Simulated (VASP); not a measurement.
# MgSe (Fm-3m) in VASP: a series of runs, part 2 of 2

VASP 6.6.1. Earlier steps stand in the parts before.

## (3) Electric field gradients, PBE (volume scaled by 1.04, crystal datasets)

INCAR reads:

```
SYSTEM = MgSe
PREC     = Accurate       ! precision mode
ENCUT    = 520            ! plane-wave cutoff, eV
EDIFF    = 1E-8           ! SCF threshold, eV
ISMEAR   = -1             ! smearing method
SIGMA    = 0.02           ! smearing width, eV
LREAL    = .False.        ! projectors in reciprocal space
LASPH    = .True.         ! aspherical terms in the spheres
NELM     = 80             ! most SCF steps
ALGO     = Normal         ! electronic algorithm
ISIF     = 2              ! what is computed and relaxed
LWAVE    = .False.        ! write WAVECAR
LCHARG   = .False.        ! write CHGCAR
GGA      = PE             ! functional
LEFG     = .True.       
NBANDS   = 11             ! bands
```

KPOINTS reads:

```
Automatic mesh
0
Gamma
  8 8 8
  0 0 0
```

POSCAR reads:

```
MgSe
1.0
    0.0000000000      2.7613659551      2.7613659551
    2.7613659551      0.0000000000      2.7613659551
    2.7613659551      2.7613659551      0.0000000000
Mg Se
1 1
Direct
    0.0000000000      0.0000000000      0.0000000000
    0.5000000000      0.5000000000      0.5000000000
```

Potentials or basis: VASP PAW PBE potentials, release 64 (Mg, Se).

On the command line:

```
$ cat potpaw_PBE.64/Mg/POTCAR potpaw_PBE.64/Se/POTCAR > POTCAR
$ mpirun -np 1 vasp_std > vasp.out
```

OUTCAR:

```text
SYSTEM = MgSe
   PREC = Accurate
   ENCUT = 520
   EDIFF = 1E-8
   ISMEAR = -1
   LREAL = .False.
   LASPH = .True.
   NELM = 80
   ISIF = 2
   GGA = PE

 ion  position               nearest neighbor table
   1  0.000  0.000  0.000-   2 2.76   2 2.76   2 2.76   2 2.76   2 2.76   2 2.76
   2  0.500  0.500  0.500-   1 2.76   1 2.76   1 2.76   1 2.76   1 2.76   1 2.76

  LATTYP: Found a face centered cubic cell.
 ALAT       =     5.5227319102

  Lattice vectors:

 A1 = (   0.0000000000,   2.7613659551,   2.7613659551)
 A2 = (   2.7613659551,   0.0000000000,   2.7613659551)
 A3 = (   2.7613659551,   2.7613659551,   0.0000000000)

Analysis of symmetry for initial positions (statically):
=====================================================================
 Subroutine PRICEL returns:
 Original cell was already a primitive cell.

 Routine SETGRP: Setting up the symmetry group for a
 face centered cubic supercell.

 Subroutine GETGRP returns: Found 48 space group operations
 (whereof 48 operations were pure point group operations)
 out of a pool of 48 trial point group operations.

The static configuration has the point symmetry O_h .

Analysis of symmetry for dynamics (positions and initial velocities):
=====================================================================
 Subroutine PRICEL returns:
 Original cell was already a primitive cell.

 Routine SETGRP: Setting up the symmetry group for a
 face centered cubic supercell.

 Subroutine GETGRP returns: Found 48 space group operations
 (whereof 48 operations were pure point group operations)
 out of a pool of 48 trial point group operations.

[... 482 lines left out ...]
      3       0.7966      2.00000
      4       1.7611      2.00000
      5       7.5477      0.00000
      6       8.2450      0.00000
      7      10.5268      0.00000
      8      11.7853      0.00000
      9      13.8191      0.00000
     10      14.3780      0.00000
     11      16.8087      0.00000

 [... further k-points ...]

------------------------ aborting loop because EDIFF is reached ----------------------------------------

  FORCE on cell =-STRESS in cart. coord.  units (eV):
  Direction    XX          YY          ZZ          XY          YZ          ZX
  --------------------------------------------------------------------------------------
  -------------------------------------------------------------------------------------
  Total       -0.1559493     -0.1559493     -0.1559493     -0.0000000     -0.0000000      0.0000000
  in kB       -5.9332423     -5.9332423     -5.9332423     -0.0000000     -0.0000000      0.0000000
  external PRESSURE =      -5.9332423 kB  Pullay stress =       0.0000000 kB

 VOLUME and BASIS-vectors are now :
 -----------------------------------------------------------------------------
  energy-cutoff  :      520.00
  volume of cell :       42.11
      direct lattice vectors                 reciprocal lattice vectors
     0.000000000  2.761365955  2.761365955    -0.181069807  0.181069807  0.181069807
     2.761365955  0.000000000  2.761365955     0.181069807 -0.181069807  0.181069807
     2.761365955  2.761365955  0.000000000     0.181069807  0.181069807 -0.181069807

 POSITION                                       TOTAL-FORCE (eV/Angst)
 -----------------------------------------------------------------------------------
      0.00000      0.00000      0.00000        -0.000000      0.000000     -0.000000
      2.76137      2.76137      2.76137         0.000000     -0.000000      0.000000
 -----------------------------------------------------------------------------------
    total drift:                               -0.000000     -0.000000      0.000000

  FREE ENERGIE OF THE ION-ELECTRON SYSTEM (eV)
  ---------------------------------------------------
  free  energy   TOTEN  =        -7.4896561026 eV

  energy  without entropy=       -7.4896561026  energy(sigma->0) =       -7.48965610

 Electric field gradients (V/A^2)
---------------------------------------------------------------------
 ion       V_xx      V_yy      V_zz      V_xy      V_xz      V_yz
---------------------------------------------------------------------
   1      -0.000    -0.000    -0.000     0.000     0.000     0.000
   2      -0.000     0.000    -0.000    -0.000    -0.000    -0.000
---------------------------------------------------------------------

 Electric field gradients after diagonalization (V/A^2)
 (convention: |V_zz| > |V_xx| > |V_yy|)
----------------------------------------------------------------------
 ion       V_xx      V_yy      V_zz     asymmetry (V_yy - V_xx)/ V_zz
----------------------------------------------------------------------
   1      -0.000    -0.000     0.000       0.000
   2       0.000     0.000    -0.001       0.000
----------------------------------------------------------------------

           NMR quadrupolar parameters

 Cq : quadrupolar parameter    Cq=e*Q*V_zz/h
 eta: asymmetry parameters     (V_yy - V_xx)/ V_zz
 Q  : nuclear electric quadrupole moment in mb (millibarn)
----------------------------------------------------------------------
 ion       Cq(MHz)       eta       Q (mb)
----------------------------------------------------------------------
   1       0.000       0.000       1.000
   2      -0.000       0.000       1.000
----------------------------------------------------------------------
```

OSZICAR:

```text
N       E                     dE             d eps       ncg     rms          rms(c)
DAV:   1     0.232176217100E+02    0.23218E+02   -0.34564E+03   654   0.586E+02
DAV:   2    -0.630586684289E+01   -0.29523E+02   -0.28157E+02   822   0.937E+01
DAV:   3    -0.779843968693E+01   -0.14926E+01   -0.14908E+01   815   0.225E+01
DAV:   4    -0.780561444976E+01   -0.71748E-02   -0.71745E-02   718   0.186E+00
DAV:   5    -0.780566245421E+01   -0.48004E-04   -0.48004E-04   794   0.150E-01    0.292E+00
DAV:   6    -0.753422914178E+01    0.27143E+00   -0.48934E-01   692   0.257E+00    0.183E+00
DAV:   7    -0.749042081545E+01    0.43808E-01   -0.21215E-01   734   0.182E+00    0.929E-01
DAV:   8    -0.748976274611E+01    0.65807E-03   -0.10626E-02   701   0.542E-01    0.255E-01
DAV:   9    -0.748964925815E+01    0.11349E-03   -0.32845E-04   698   0.942E-02    0.124E-01
DAV:  10    -0.748965927400E+01   -0.10016E-04   -0.16044E-04   716   0.532E-02    0.244E-02
DAV:  11    -0.748965590890E+01    0.33651E-05   -0.20326E-05   740   0.181E-02    0.642E-03
DAV:  12    -0.748965613356E+01   -0.22466E-06   -0.77274E-07   735   0.496E-03    0.132E-03
DAV:  13    -0.748965610972E+01    0.23836E-07   -0.55954E-09   609   0.501E-04    0.706E-04
DAV:  14    -0.748965610261E+01    0.71106E-08   -0.55377E-09   358   0.315E-04
   1 F= -.74896561E+01 E0= -.74896561E+01  d E =-.299305E-12
```

stdout:

```text
POSCAR found type information on POSCAR MgSe
 POSCAR found :  2 types and       2 ions
 scaLAPACK will be used
 LDA part: xc-table for (Slater+PW92), standard interpolation
 POSCAR, INCAR and KPOINTS ok, starting setup
 FFT: planning ... GRIDC
 FFT: planning ... GRID_SOFT
 FFT: planning ... GRID
 WAVECAR not read
 entering main loop
ion   1

ion   2
```

It took 11 s on 1 thread of Intel Xeon 6975P-C (Granite Rapids), shared host; peak memory 0.16 GiB.

What came out:

```
Free energy            : -7.4897 eV
Pressure               : -0.6 GPa
Band gap on the k mesh : 1.74 eV, indirect (least direct gap 2.34 eV)
```

Electric field gradients, principal values (V/Å²):
| atom | Vxx | Vyy | Vzz |
| --- | --- | --- | --- |
| 1 Mg | 0.000 | 0.000 | 0.000 |
| 2 Se | 0.000 | 0.000 | -0.001 |

A k mesh can miss the band edges.

## (4) Electric field gradients, PBE (xy shear strain of -3 %, PAW files)

INCAR reads:

```
  PREC = Accurate
  ENCUT = 520
  EDIFF = 1E-8
  ISMEAR = -1
  SIGMA = 0.02
  LREAL = False
  LASPH = True
  NELM = 100
  ALGO = Normal
  ISIF = 2
  LWAVE = False
  LCHARG = False
  GGA = PE
  LEFG = True
  NBANDS = 11
```

KPOINTS reads:

```
Automatic mesh
0
Gamma
  8 8 8
```

POSCAR reads:

```
MgSe
1.0
   -0.0408825000      2.7255000000      2.7255000000
    2.7255000000     -0.0408825000      2.7255000000
    2.6846175000      2.6846175000      0.0000000000
Mg Se
1 1
Direct
    0.0000000000      0.0000000000      0.0000000000
    0.5000000000      0.5000000000      0.5000000000
```

Potentials or basis: VASP PAW PBE potentials, release 64 (Mg, Se).

On the command line:

```
$ cat potpaw_PBE.64/Mg/POTCAR potpaw_PBE.64/Se/POTCAR > POTCAR
$ mpirun -np 1 vasp_std > vasp.out
```

OUTCAR:

```text
PREC = Accurate
   ENCUT = 520
   EDIFF = 1E-8
   ISMEAR = -1
   LREAL = False
   LASPH = True
   NELM = 100
   ISIF = 2
   GGA = PE

 ion  position               nearest neighbor table
   1  0.000  0.000  0.000-   2 2.73   2 2.73   2 2.73   2 2.73   2 2.73   2 2.73
   2  0.500  0.500  0.500-   1 2.73   1 2.73   1 2.73   1 2.73   1 2.73   1 2.73

  LATTYP: Found a body centered orthorhombic cell.
 ALAT       =     3.7966224783
 B/A-ratio  =     1.0304568528
 C/A-ratio  =     1.4357498095

  Lattice vectors:

 A1 = (   0.0408825000,  -2.7255000000,  -2.7255000000)
 A2 = (  -0.0408825000,   2.7255000000,  -2.7255000000)
 A3 = (   2.7255000000,  -0.0408825000,   2.7255000000)

Analysis of symmetry for initial positions (statically):
=====================================================================
 Subroutine PRICEL returns:
 Original cell was already a primitive cell.

 Routine SETGRP: Setting up the symmetry group for a
 body centered orthorhombic supercell.

 Subroutine GETGRP returns: Found  8 space group operations
 (whereof  8 operations were pure point group operations)
 out of a pool of  8 trial point group operations.

The static configuration has the point symmetry D_2h.

Analysis of symmetry for dynamics (positions and initial velocities):
=====================================================================
 Subroutine PRICEL returns:
 Original cell was already a primitive cell.

 Routine SETGRP: Setting up the symmetry group for a
 body centered orthorhombic supercell.

 Subroutine GETGRP returns: Found  8 space group operations
 (whereof  8 operations were pure point group operations)
 out of a pool of  8 trial point group operations.

The dynamic configuration has the point symmetry D_2h.

 Subroutine INISYM returns: Found  8 space group operations
 (whereof  8 operations are pure point group operations),
 and found     1 'primitive' translations

----------------------------------------------------------------------------------------

                                     Primitive cell

  volume of cell :      40.4828

  direct lattice vectors                    reciprocal lattice vectors
    -0.040882500  2.725500000  2.725500000    -0.180741456  0.180741456  0.183452578
     2.725500000 -0.040882500  2.725500000     0.180741456 -0.180741456  0.183452578
     2.684617500  2.684617500  0.000000000     0.186246272  0.186246272 -0.183452578

  length of vectors
     3.854655870  3.854655870  3.796622478     0.314626438  0.314626438  0.320983170

  position of ions in fractional coordinates (direct lattice)
     0.000000000  0.000000000  0.000000000
     0.500000000  0.500000000  0.500000000

  ion indices of the primitive-cell ions
   primitive index   ion index
                 1           1
                 2           2

----------------------------------------------------------------------------------------

 KPOINTS: Automatic mesh

[... 83 lines left out ...]
   EFERMI_NEDOS =   21; number of points for ismear=-14 and -15
   IALGO  =     38    algorithm
   IMIX   =      4    mixing-type and parameters
     AMIX     =   0.40;   BMIX     =  1.00
     AMIX_MAG =   1.60;   BMIX_MAG =  1.00
  volume/ion in A,a.u.               =      20.24       136.60
  Fermi-wavevector in a.u.,A,eV,Ry     =   0.953560  1.801967 12.371452  0.909276
  Thomas-Fermi vector in A             =   2.082226
   LORBIT       =      0    0 simple, 1 ext, 2 COOP (PROOUT), +10 PAW based schemes
   GGA     = PE    functional components
   LHFCALC =     F    Hartree Fock is set to
   AEXX    =    0.0000 exact exchange contribution
   IVDW    =     0    specifies the selected vdW correction
   LEPSILON=     F    determine dielectric tensor
   LRPA    =     F    only Hartree local field effects (RPA)
 non-spin polarized calculation
  energy-cutoff  :      520.00
  volume of cell :       40.48
 maximum number of plane-waves:      1103
 NGX is ok and might be reduce to    30
   NGX = 15   NGY = 15   NGZ = 15

 number of electron       7.9999999 magnetization

 Free energy of the ion-electron system (eV)
  ---------------------------------------------------
  ext. energy  EPLUGINS =         0.00000000
  ---------------------------------------------------
  free energy    TOTEN  =        -7.47830952 eV

  energy without entropy =       -7.47830952  energy(sigma->0) =       -7.47830952

 E-fermi :   3.8123     XC(G=0):  -9.4908

 val. band max:        3.3790914829   @ k =   0.0000   0.0000   0.0000
 cond. band min:       5.0086960192   @ k =   0.5000   0.5000   0.0000
 fundamental gap:      1.6296045363
 Fermi energy:         3.8122790112

 k-point     1 :       0.0000    0.0000    0.0000
  band No.  band energies     occupation
      1      -9.7138      2.00000
      2       3.0904      2.00000
      3       3.2275      2.00000
      4       3.3791      2.00000
      5       5.8165      0.00000
      6      10.4013      0.00000
      7      10.6578      0.00000
      8      10.8936      0.00000
      9      13.2017      0.00000
     10      13.2138      0.00000
     11      14.1513      0.00000
[... 309 lines left out ...]
 k-point    24 :       0.2500    0.0000    0.1250
  band No.  band energies     occupation
      1      -9.2656      2.00000
      2       0.6529      2.00000
      3       2.5717      2.00000
      4       2.7119      2.00000
      5       7.9494      0.00000
      6       9.5291      0.00000
      7       9.8652      0.00000
      8      11.4598      0.00000
      9      12.3603      0.00000
     10      13.6900      0.00000
     11      14.8164      0.00000

 [... further k-points ...]

------------------------ aborting loop because EDIFF is reached ----------------------------------------

  FORCE on cell =-STRESS in cart. coord.  units (eV):
  Direction    XX          YY          ZZ          XY          YZ          ZX
  --------------------------------------------------------------------------------------
  -------------------------------------------------------------------------------------
  Total        0.4917019      0.4917019      0.4747181      0.3344975      0.0000000      0.0000000
  in kB       19.4599459     19.4599459     18.7877826     13.2383138      0.0000000      0.0000000
  external PRESSURE =      19.2358915 kB  Pullay stress =       0.0000000 kB

 VOLUME and BASIS-vectors are now :
 -----------------------------------------------------------------------------
  energy-cutoff  :      520.00
  volume of cell :       40.48
      direct lattice vectors                 reciprocal lattice vectors
    -0.040882500  2.725500000  2.725500000    -0.180741456  0.180741456  0.183452578
     2.725500000 -0.040882500  2.725500000     0.180741456 -0.180741456  0.183452578
     2.684617500  2.684617500  0.000000000     0.186246272  0.186246272 -0.183452578

 POSITION                                       TOTAL-FORCE (eV/Angst)
 -----------------------------------------------------------------------------------
      0.00000      0.00000      0.00000        -0.000000      0.000000      0.000000
      2.68462      2.68462      2.72550         0.000000     -0.000000      0.000000
 -----------------------------------------------------------------------------------
    total drift:                               -0.000000     -0.000000      0.000000

  FREE ENERGIE OF THE ION-ELECTRON SYSTEM (eV)
  ---------------------------------------------------
  free  energy   TOTEN  =        -7.4783095194 eV

  energy  without entropy=       -7.4783095194  energy(sigma->0) =       -7.47830952

 Electric field gradients (V/A^2)
---------------------------------------------------------------------
 ion       V_xx      V_yy      V_zz      V_xy      V_xz      V_yz
---------------------------------------------------------------------
   1       0.008     0.008    -0.016     0.475     0.000     0.000
   2      -0.217    -0.217     0.435   -17.990    -0.000    -0.000
---------------------------------------------------------------------

 Electric field gradients after diagonalization (V/A^2)
 (convention: |V_zz| > |V_xx| > |V_yy|)
----------------------------------------------------------------------
 ion       V_xx      V_yy      V_zz     asymmetry (V_yy - V_xx)/ V_zz
----------------------------------------------------------------------
   1      -0.467    -0.016     0.483       0.933
   2      17.773     0.435   -18.207       0.952
----------------------------------------------------------------------

           NMR quadrupolar parameters

 Cq : quadrupolar parameter    Cq=e*Q*V_zz/h
 eta: asymmetry parameters     (V_yy - V_xx)/ V_zz
 Q  : nuclear electric quadrupole moment in mb (millibarn)
----------------------------------------------------------------------
 ion       Cq(MHz)       eta       Q (mb)
----------------------------------------------------------------------
   1       0.001       0.933       1.000
   2      -0.044       0.952       1.000
----------------------------------------------------------------------
```

OSZICAR:

```text
N       E                     dE             d eps       ncg     rms          rms(c)
DAV:   1     0.232846744836E+02    0.23285E+02   -0.34218E+03  2178   0.582E+02
DAV:   2    -0.631339932897E+01   -0.29598E+02   -0.27965E+02  2524   0.961E+01
DAV:   3    -0.777186812285E+01   -0.14585E+01   -0.14564E+01  2600   0.228E+01
DAV:   4    -0.777887690225E+01   -0.70088E-02   -0.70084E-02  2345   0.185E+00
DAV:   5    -0.777892040815E+01   -0.43506E-04   -0.43506E-04  2566   0.146E-01    0.299E+00
DAV:   6    -0.752129158094E+01    0.25763E+00   -0.45016E-01  2291   0.251E+00    0.189E+00
DAV:   7    -0.747879355035E+01    0.42498E-01   -0.20684E-01  2428   0.183E+00    0.945E-01
DAV:   8    -0.747840027353E+01    0.39328E-03   -0.98259E-03  2300   0.526E-01    0.255E-01
DAV:   9    -0.747830124622E+01    0.99027E-04   -0.29766E-04  2389   0.920E-02    0.117E-01
DAV:  10    -0.747831248293E+01   -0.11237E-04   -0.13319E-04  2333   0.497E-02    0.239E-02
DAV:  11    -0.747830932979E+01    0.31531E-05   -0.18898E-05  2423   0.175E-02    0.574E-03
DAV:  12    -0.747830954746E+01   -0.21767E-06   -0.69333E-07  2445   0.481E-03    0.130E-03
DAV:  13    -0.747830952252E+01    0.24936E-07   -0.63174E-09  1831   0.507E-04    0.565E-04
DAV:  14    -0.747830951938E+01    0.31421E-08   -0.41235E-09  1270   0.285E-04
   1 F= -.74783095E+01 E0= -.74783095E+01  d E =-.726476E-12
```

stdout:

```text
POSCAR found type information on POSCAR MgSe
 POSCAR found :  2 types and       2 ions
 scaLAPACK will be used
 LDA part: xc-table for (Slater+PW92), standard interpolation
 POSCAR, INCAR and KPOINTS ok, starting setup
 FFT: planning ... GRIDC
 FFT: planning ... GRID_SOFT
 FFT: planning ... GRID
 WAVECAR not read
 entering main loop
ion   1

ion   2
```

Wall time 31 s (1 thread of Intel Xeon Platinum 8375C at 2.90GHz (Ice Lake), shared host); peak memory 0.19 GiB.

What came out:

```
Free energy            : -7.4783 eV
Pressure               : 1.9 GPa
Band gap on the k mesh : 1.63 eV, indirect (least direct gap 2.44 eV)
```

Electric field gradients, principal values (V/Å²):
```tsv
atom	Vxx	Vyy	Vzz
1 Mg	-0.016	-0.467	0.483
2 Se	0.435	17.773	-18.207
```

## (5) The runs side by side

| task | cell | k mesh for the DOS | occupations for the DOS | gap on the mesh (eV) | pressure (GPa) |
| --- | --- | --- | --- | --- | --- |
| density of states | as given | 12 × 12 × 12 | tetrahedron | - | - |
| electric field gradients | volume scaled by 1.04, crystal datasets | - | - | 1.74 | -0.6 |
| electric field gradients | xy shear strain of -3 %, PAW files | - | - | 1.63 | 1.9 |

Alike in all rows: level PBE; potentials or basis VASP PAW PBE potentials, release 64 (Mg, Se); no spin polarisation; k mesh 8 × 8 × 8; cutoff (eV) 520; smearing fermi-dirac 0.02 eV.

Absolute energies hang on the potentials; compare differences alone.
